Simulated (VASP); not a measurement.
# GaP (Imm2) in VASP: notebook

Runs on GaP. Level: PBE. Tasks: single point.

All numbers are computed with VASP 6.6.1; they aren't measurements. Logs are shortened: lines on timing, memory, paths and dates and some standing lists are left out, and cuts for length are marked.

**What was measured.**

“Stacking defects in GaP nanowires: Electronic structure and optical properties”, 2018, arxiv:1810.01194 quotes, for a bulk crystal of GaP at 10 K: band gap 2.34 eV (indirect).

How close the calculation comes is told below.

## Step 1: Starting point

Symmetry: Imm2, No. 44, orthorhombic system. The conventional cell has a = 3.854 Å, b = 3.854 Å, c = 5.450 Å, α = 90.00°, β = 90.00°, γ = 90.00°. Ga (site symmetry mm2) has 4 P at 2.35 to 2.37 Å as nearest neighbours. P (site symmetry mm2) is surrounded by 4 Ga at 2.35 to 2.37 Å.

## Step 2: Single point, PBE

File INCAR:

```
SYSTEM = GaP
ALGO = Normal ; EDIFF = 1E-7
ENCUT = 520 ; GGA = PE
ISIF = 2 ; ISMEAR = -1
LASPH = .True. ; LCHARG = .False.
LREAL = .False. ; LWAVE = .False.
NBANDS = 16 ; NELM = 100
PREC = Accurate ; SIGMA = 0.02
```

File KPOINTS:

```
k-points
0
Gamma
  10 10 10
  0 0 0
```

File POSCAR:

```
GaP
1.0
    0.0000000000      2.7252500000      2.7252500000
    2.7252500000      0.0000000000      2.7252500000
    2.7252500000      2.7252500000      0.0000000000
Ga P
1 1
Direct
    0.0000000000      0.0000000000      0.0000000000
    0.7518346941      0.7518346941      0.7481653059
```

Potentials or basis: VASP PAW PBE potentials, release 64 (Ga_d, P).

Launch:

```console
cat potpaw_PBE.64/Ga_d/POTCAR potpaw_PBE.64/P/POTCAR > POTCAR
mpirun -np 1 vasp_std > vasp.out
```

OUTCAR:

```text
SYSTEM = GaP
   EDIFF = 1E-7
   ENCUT = 520
   GGA = PE
   ISIF = 2
   ISMEAR = -1
   LASPH = .True.
   LREAL = .False.
   NELM = 100
   PREC = Accurate

 ion  position               nearest neighbor table
   1  0.000  0.000  0.000-   2 2.35   2 2.35   2 2.37   2 2.37
   2  0.752  0.752  0.748-   1 2.35   1 2.35   1 2.37   1 2.37

  LATTYP: Found a face centered cubic cell.
 ALAT       =     5.4505000000

  Lattice vectors:

 A1 = (   0.0000000000,   2.7252500000,   2.7252500000)
 A2 = (   2.7252500000,   0.0000000000,   2.7252500000)
 A3 = (   2.7252500000,   2.7252500000,   0.0000000000)

Analysis of symmetry for initial positions (statically):
=====================================================================
 Subroutine PRICEL returns:
 Original cell was already a primitive cell.

 Routine SETGRP: Setting up the symmetry group for a
 face centered cubic supercell.

 Subroutine GETGRP returns: Found  4 space group operations
 (whereof  4 operations were pure point group operations)
 out of a pool of 48 trial point group operations.

The static configuration has the point symmetry C_2v.

Analysis of symmetry for dynamics (positions and initial velocities):
=====================================================================
 Subroutine PRICEL returns:
 Original cell was already a primitive cell.

 Routine SETGRP: Setting up the symmetry group for a
 face centered cubic supercell.

 Subroutine GETGRP returns: Found  4 space group operations
 (whereof  4 operations were pure point group operations)
 out of a pool of 48 trial point group operations.

The dynamic configuration has the point symmetry C_2v.

 Subroutine INISYM returns: Found  4 space group operations
 (whereof  4 operations are pure point group operations),
 and found     1 'primitive' translations

----------------------------------------------------------------------------------------

                                     Primitive cell

  volume of cell :      40.4808

  direct lattice vectors                    reciprocal lattice vectors
     0.000000000  2.725250000  2.725250000    -0.183469406  0.183469406  0.183469406
     2.725250000  0.000000000  2.725250000     0.183469406 -0.183469406  0.183469406
     2.725250000  2.725250000  0.000000000     0.183469406  0.183469406 -0.183469406

  length of vectors
     3.854085511  3.854085511  3.854085511     0.317778334  0.317778334  0.317778334

  position of ions in fractional coordinates (direct lattice)
     0.000000000  0.000000000  0.000000000
     0.751834694  0.751834694  0.748165306

  ion indices of the primitive-cell ions
   primitive index   ion index
                 1           1
                 2           2

----------------------------------------------------------------------------------------

 KPOINTS: k-points

Automatic generation of k-mesh.
 Grid dimensions read from file:
 generate k-points for:   10   10   10

 Generating k-lattice:

  Cartesian coordinates                     Fractional coordinates (reciprocal lattice)
    -0.018346941  0.018346941  0.018346941     0.100000000  0.000000000  0.000000000
     0.018346941 -0.018346941  0.018346941     0.000000000  0.100000000  0.000000000
     0.018346941  0.018346941 -0.018346941     0.000000000  0.000000000  0.100000000

  Length of vectors
     0.031777833  0.031777833  0.031777833

  Shift w.r.t. Gamma in fractional coordinates (k-lattice)
     0.000000000  0.000000000  0.000000000

 Subroutine IBZKPT returns following result:
 ===========================================

 Found    171 irreducible k-points:

 Following reciprocal coordinates:
            Coordinates               Weight
  0.000000  0.000000  0.000000      1.000000
  0.100000  0.000000  0.000000      4.000000
  0.000000  0.000000  0.100000      4.000000
  0.200000  0.000000  0.000000      4.000000
  0.000000  0.000000  0.200000      4.000000
  0.300000  0.000000  0.000000      4.000000
[... 16 lines left out ...]
  0.000000  0.400000  0.100000      8.000000
  0.100000  0.000000  0.400000      8.000000
 [... further k-points ...]
   k-points           NKPTS =    171   k-points in BZ     NKDIM =    171   number of bands    NBANDS=     16
   number of dos      NEDOS =    301   number of ions     NIONS =      2
   total plane-waves  NPLWV =  27000
   dimension x,y,z NGX =    30 NGY =   30 NGZ =   30
   dimension x,y,z NGXF=    60 NGYF=   60 NGZF=   60
   ions per type =               1   1
   NGX,Y,Z   is equivalent  to a cutoff of  12.94, 12.94, 12.94 a.u.
   NGXF,Y,Z  is equivalent  to a cutoff of  25.88, 25.88, 25.88 a.u.
 SYSTEM =  GaP
   PREC   = accura    normal or accurate (medium, high low for compatibility)
   ISTART =      0    job   : 0-new  1-cont  2-samecut
   ICHARG =      2    charge: 1-file 2-atom 10-const
   ISPIN  =      1    spin polarized calculation?
   LNONCOLLINEAR =      F non collinear calculations
   LSORBIT =      F    spin-orbit coupling
   LASPH  =      T    aspherical Exc in radial PAW
   ENCUT  =  520.0 eV  38.22 Ry    6.18 a.u.   7.17  7.17  7.17*2*pi/ulx,y,z
   NELM   =    100;   NELMIN=  2; NELMDL= -5     # of ELM steps
   EDIFF  = 0.1E-06   stopping-criterion for ELM
   LREAL  =      F    real-space projection
   EDIFFG = 0.1E-05   stopping-criterion for IOM
   NSW    =      0    number of steps for IOM
   IBRION =     -1    ionic relax: 0-MD 1-quasi-New 2-CG
   NFREE  =      0    steps in history (QN), initial steepest desc. (CG)
   ISIF   =      2    stress and relaxation
   ISYM   =      2    0-nonsym 1-usesym 2-fastsym
   POTIM  = 0.5000    time-step for ionic-motion
   TEBEG  =    0.0;   TEEND  =   0.0 temperature during run
   PSTRESS=    0.0 pullay stress
   NELECT =      18.0000    total number of electrons
   NUPDOWN=      -1.0000    fix difference up-down
   EMIN   =  10.00;   EMAX   =-10.00  energy-range for DOS
   EFERMI =   0.00;   METHOD = LEGACY
   ISMEAR =    -1;   SIGMA  =   0.02  broadening in eV -4-tet -1-fermi 0-gaus
   EFERMI_NEDOS =   21; number of points for ismear=-14 and -15
   IALGO  =     38    algorithm
   IMIX   =      4    mixing-type and parameters
     AMIX     =   0.40;   BMIX     =  1.00
     AMIX_MAG =   1.60;   BMIX_MAG =  1.00
  volume/ion in A,a.u.               =      20.24       136.59
  Fermi-wavevector in a.u.,A,eV,Ry     =   1.249538  2.361284 21.243377  1.561344
  Thomas-Fermi vector in A             =   2.383574
   LORBIT       =      0    0 simple, 1 ext, 2 COOP (PROOUT), +10 PAW based schemes
   GGA     = PE    functional components
   LHFCALC =     F    Hartree Fock is set to
   AEXX    =    0.0000 exact exchange contribution
   IVDW    =     0    specifies the selected vdW correction
   LEPSILON=     F    determine dielectric tensor
   LRPA    =     F    only Hartree local field effects (RPA)
 non-spin polarized calculation
  energy-cutoff  :      520.00
  volume of cell :       40.48
 maximum number of plane-waves:      1106
 NGX is ok and might be reduce to    30
   NGX = 15   NGY = 15   NGZ = 15

 number of electron      17.9999989 magnetization

 Free energy of the ion-electron system (eV)
  ---------------------------------------------------
  ext. energy  EPLUGINS =         0.00000000
  ---------------------------------------------------
  free energy    TOTEN  =        -9.11761905 eV

  energy without entropy =       -9.11761905  energy(sigma->0) =       -9.11761905

 E-fermi :   5.0530     XC(G=0):  -9.8333

 val. band max:        4.6811383298   @ k =   0.0000   0.0000   0.0000
 cond. band min:       6.2549867991   @ k =   0.4000   0.4000   0.0000
 fundamental gap:      1.5738484694
 Fermi energy:         5.0530209936

 k-point     1 :       0.0000    0.0000    0.0000
  band No.  band energies     occupation
      1      -9.9001      2.00000
      2      -9.8989      2.00000
      3      -9.8974      2.00000
      4      -9.7990      2.00000
      5      -9.7990      2.00000
      6      -7.8402      2.00000
[... 8 lines left out ...]
     15      14.4392      0.00000
     16      14.4393      0.00000

 k-point     2 :       0.1000    0.0000    0.0000
  band No.  band energies     occupation
      1      -9.9071      2.00000
      2      -9.8970      2.00000
      3      -9.8952      2.00000
      4      -9.7991      2.00000
      5      -9.7991      2.00000
      6      -7.7102      2.00000
[... 8 lines left out ...]
     15      13.9751      0.00000
     16      14.0812      0.00000

 k-point     3 :       0.0000    0.0000    0.1000
  band No.  band energies     occupation
      1      -9.9087      2.00000
      2      -9.8960      2.00000
      3      -9.8944      2.00000
      4      -9.7991      2.00000
      5      -9.7991      2.00000
      6      -7.7099      2.00000
[... 8 lines left out ...]
     15      13.9684      0.00000
     16      14.0792      0.00000

 k-point     4 :       0.2000    0.0000    0.0000
  band No.  band energies     occupation
      1      -9.9294      2.00000
      2      -9.8894      2.00000
      3      -9.8879      2.00000
      4      -9.7986      2.00000
      5      -9.7986      2.00000
      6      -7.3336      2.00000
[... 8 lines left out ...]
     15      13.5627      0.00000
     16      14.7588      0.00000

 k-point     5 :       0.0000    0.0000    0.2000
  band No.  band energies     occupation
      1      -9.9306      2.00000
      2      -9.8884      2.00000
      3      -9.8869      2.00000
      4      -9.7986      2.00000
      5      -9.7986      2.00000
      6      -7.3322      2.00000
[... 8 lines left out ...]
     15      13.5474      0.00000
     16      14.7602      0.00000

 k-point     6 :       0.3000    0.0000    0.0000
  band No.  band energies     occupation
      1      -9.9544      2.00000
      2      -9.8816      2.00000
      3      -9.8803      2.00000
      4      -9.7964      2.00000
      5      -9.7964      2.00000
      6      -6.7580      2.00000
[... 8 lines left out ...]
     15      13.9805      0.00000
     16      14.3892      0.00000

 k-point     7 :       0.0000    0.0000    0.3000
  band No.  band energies     occupation
      1      -9.9553      2.00000
      2      -9.8804      2.00000
      3      -9.8791      2.00000
      4      -9.7965      2.00000
      5      -9.7964      2.00000
      6      -6.7538      2.00000
[... 8 lines left out ...]
     15      13.9605      0.00000
     16      14.3929      0.00000

 k-point     8 :       0.4000    0.0000    0.0000
  band No.  band energies     occupation
      1      -9.9732      2.00000
      2      -9.8766      2.00000
      3      -9.8756      2.00000
      4      -9.7933      2.00000
      5      -9.7932      2.00000
      6      -6.1166      2.00000
[... 8 lines left out ...]
     15      15.1856      0.00000
     16      15.2117      0.00000

 k-point     9 :       0.0000    0.0000    0.4000
  band No.  band energies     occupation
      1      -9.9739      2.00000
      2      -9.8754      2.00000
      3      -9.8743      2.00000
      4      -9.7933      2.00000
      5      -9.7932      2.00000
      6      -6.1068      2.00000
[... 8 lines left out ...]
     15      15.1690      0.00000
     16      15.1950      0.00000
[... 172 lines left out ...]
 k-point    19 :       0.0000    0.3000    0.1000
  band No.  band energies     occupation
      1      -9.9527      2.00000
      2      -9.8809      2.00000
      3      -9.8771      2.00000
      4      -9.8039      2.00000
      5      -9.7926      2.00000
      6      -6.8599      2.00000
[... 8 lines left out ...]
     15      14.7004      0.00000
     16      15.2994      0.00000

 k-point    20 :       0.1000    0.0000    0.3000
  band No.  band energies     occupation
      1      -9.9538      2.00000
      2      -9.8791      2.00000
      3      -9.8766      2.00000
      4      -9.8039      2.00000
      5      -9.7927      2.00000
      6      -6.8566      2.00000
[... 8 lines left out ...]
     15      14.6689      0.00000
     16      15.2990      0.00000

 k-point    21 :       0.1000    0.1000   -0.2000
  band No.  band energies     occupation
      1      -9.9534      2.00000
      2      -9.8807      2.00000
      3      -9.8757      2.00000
      4      -9.8040      2.00000
      5      -9.7926      2.00000
      6      -6.8572      2.00000
[... 8 lines left out ...]
     15      14.6845      0.00000
     16      15.3084      0.00000

 k-point    22 :       0.4000    0.1000    0.0000
  band No.  band energies     occupation
      1      -9.9716      2.00000
      2      -9.8746      2.00000
      3      -9.8726      2.00000
      4      -9.8006      2.00000
      5      -9.7906      2.00000
      6      -6.2210      2.00000
[... 8 lines left out ...]
     15      15.3302      0.00000
     16      15.6922      0.00000

 k-point    23 :       0.0000    0.4000    0.1000
  band No.  band energies     occupation
      1      -9.9712      2.00000
      2      -9.8759      2.00000
      3      -9.8717      2.00000
      4      -9.8007      2.00000
      5      -9.7905      2.00000
      6      -6.2218      2.00000
[... 8 lines left out ...]
     15      15.3263      0.00000
     16      15.7135      0.00000

 k-point    24 :       0.1000    0.0000    0.4000
  band No.  band energies     occupation
      1      -9.9721      2.00000
      2      -9.8741      2.00000
      3      -9.8711      2.00000
      4      -9.8007      2.00000
      5      -9.7906      2.00000
      6      -6.2138      2.00000
[... 8 lines left out ...]
     15      15.3233      0.00000
     16      15.6818      0.00000

 [... further k-points ...]

------------------------ aborting loop because EDIFF is reached ----------------------------------------

  FORCE on cell =-STRESS in cart. coord.  units (eV):
  Direction    XX          YY          ZZ          XY          YZ          ZX
  --------------------------------------------------------------------------------------
  -------------------------------------------------------------------------------------
  Total        0.6285843      0.6285843      0.6274231      0.0777596      0.0000000      0.0000000
  in kB       24.8785495     24.8785495     24.8325929      3.0776257      0.0000000      0.0000000
  external PRESSURE =      24.8632306 kB  Pullay stress =       0.0000000 kB

 VOLUME and BASIS-vectors are now :
 -----------------------------------------------------------------------------
  energy-cutoff  :      520.00
  volume of cell :       40.48
      direct lattice vectors                 reciprocal lattice vectors
     0.000000000  2.725250000  2.725250000    -0.183469406  0.183469406  0.183469406
     2.725250000  0.000000000  2.725250000     0.183469406 -0.183469406  0.183469406
     2.725250000  2.725250000  0.000000000     0.183469406  0.183469406 -0.183469406

 POSITION                                       TOTAL-FORCE (eV/Angst)
 -----------------------------------------------------------------------------------
      0.00000      0.00000      0.00000         0.000000      0.000000      0.100120
      4.08788      4.08788      4.09788        -0.000000     -0.000000     -0.100120
 -----------------------------------------------------------------------------------
    total drift:                               -0.000002     -0.000002      0.000051

  FREE ENERGIE OF THE ION-ELECTRON SYSTEM (eV)
  ---------------------------------------------------
  free  energy   TOTEN  =        -9.1176190549 eV

  energy  without entropy=       -9.1176190549  energy(sigma->0) =       -9.11761905
```

Wall time 67 s (1 thread of Intel Xeon Platinum 8488C (Sapphire Rapids), shared host); peak memory 0.24 GiB.

Results:

* Free energy: -9.1176 eV
* Pressure: 2.5 GPa
* Largest force: 0.100 eV/Å
* Band gap on the k mesh: 1.57 eV, indirect (least direct gap 1.80 eV)

Forces on the atoms (eV/Å):
```
Ga   0.000  0.000  0.100
P    0.000  0.000 -0.100
```

Stress tensor (GPa, compression positive):
```
2.49 0.31 0.00
0.31 2.49 0.00
0.00 0.00 2.48
```

A k mesh can miss the band edges.

## Step 3: Single point, PBE

File INCAR:

```
SYSTEM = GaP
PREC     = Accurate       ! precision mode
ENCUT    = 520            ! plane-wave cutoff, eV
EDIFF    = 1E-6           ! SCF threshold, eV
ISMEAR   = -1             ! smearing method
SIGMA    = 0.02           ! smearing width, eV
LREAL    = .FALSE.        ! projectors in reciprocal space
LASPH    = .TRUE.         ! aspherical terms in the spheres
NELM     = 100            ! most SCF steps
ALGO     = Normal         ! electronic algorithm
ISIF     = 2              ! what is computed and relaxed
LWAVE    = .FALSE.        ! write WAVECAR
LCHARG   = .TRUE.         ! write CHGCAR
GGA      = PE             ! functional
LELF     = .TRUE.         ! ELF
LVHAR    = .TRUE.       
NBANDS   = 16             ! bands
```

File KPOINTS:

```
regular mesh
0
G
  10 10 10
  0 0 0
```

Changes to POSCAR since step 2:

```diff
@@ -9,2 +9,2 @@
     0.0000000000      0.0000000000      0.0000000000
-    0.7518346941      0.7518346941      0.7481653059
+    0.7500000000      0.7500000000      0.7500000000
```

Potentials or basis: VASP PAW PBE potentials, release 64 (Ga_d, P).

Launch:

```console
cat potpaw_PBE.64/Ga_d/POTCAR potpaw_PBE.64/P/POTCAR > POTCAR
mpirun -np 1 vasp_std > vasp.out
```

It took 19 s on 1 thread of Intel Xeon Platinum 8488C (Sapphire Rapids), shared host; peak memory 0.18 GiB.

The run converged. Its results:

| Quantity | Value |
| --- | --- |
| Free energy | -9.1181 eV |
| Pressure | 2.4 GPa |
| Band gap on the k mesh | 1.60 eV, indirect (least direct gap 1.83 eV) |

Levels at points of the mesh, in eV from the valence-band top:
```csv
k point,band 7,band 8,band 9,band 10,band 11,band 12
"(0.00, 0.00, 0.00)",0.00,0.00,0.00,1.83,3.89,3.89
"(0.50, 0.00, 0.00)",-6.63,-1.12,-1.12,1.67,4.72,4.72
"(0.50, 0.50, 0.00)",-6.75,-2.68,-2.68,1.66,1.82,10.60
```

## Step 4: Comparison with measurements

Step 3. Against the measured gap of GaP, 2.34 eV (indirect; 10 K; quoted in “Stacking defects in GaP nanowires: Electronic structure and optical properties”, 2018, arxiv:1810.01194), the calculated 1.60 eV is off by -0.74 eV. Spin-orbit coupling on Ga is left out. The value is that of PBE on a finite k mesh, which can miss the band edges, without temperature or zero-point motion. Semilocal functionals fall short of measured gaps as a rule.
